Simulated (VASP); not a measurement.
# NiAsSe (Jolliffeite): equation of state with PBE

NiAsSe (Jolliffeite):

```
Se As Ni
1.0
     5.84690    0.00000    0.00000
     0.00000    5.84690    0.00000
     0.00000    0.00000    5.84690
Se As Ni
4 4 4
Cartesian
  3.6315 5.1388 0.7081
  5.1388 0.7081 3.6315
  0.7081 3.6315 5.1388
  2.2154 2.2154 2.2154
  2.2171 0.7063 5.1406
  0.7063 5.1406 2.2171
  5.1406 2.2171 0.7063
  3.6298 3.6298 3.6298
  5.8463 2.9240 2.9229
  2.9240 2.9229 5.8463
  2.9229 5.8463 2.9240
  0.0006 0.0006 0.0006
```

```yaml
Program: VASP 6.6.1
Task: equation of state
Functional: PBE
Potentials_or_basis: VASP PAW PBE potentials, release 64 (Se, As, Ni)
Cutoff: 520 eV
k_mesh: 5 × 5 × 5
Occupations: fermi-dirac, width 0.05 eV
Spin: collinear spin, ferromagnetic start
Starting_moments: "[0.0, 0.0, 0.0, 0.0, 0.0, 0.0, 0.0, 0.0, 1.0, 1.0, 1.0, 1.0] μB"
Further_INCAR_settings: ALGO = Normal; EDIFF = 1e-07; NBANDS = 58
```

```yaml
Equilibrium_volume: 16.98 Å³/atom
Bulk_modulus_at_fixed_shape_and_positions: 106 GPa
Pressure_derivative_of_the_bulk_modulus: 4.7
```

Energy against volume, from the lowest point:
```csv
volume (Å³/atom),energy (meV/atom)
15.658,39.98
15.991,21.52
16.324,9.13
16.657,2.14
16.990,0.00
17.323,2.19
17.656,8.24
```

All runs of the series together: 35 min on 1 thread of Intel(R) Xeon(R) Platinum 8488C (Sapphire Rapids), on a shared host.

Caveat: the cell was scaled at fixed shape and fractional positions, which overstates the stiffness of a crystal with free parameters, most of all of layers and chains.
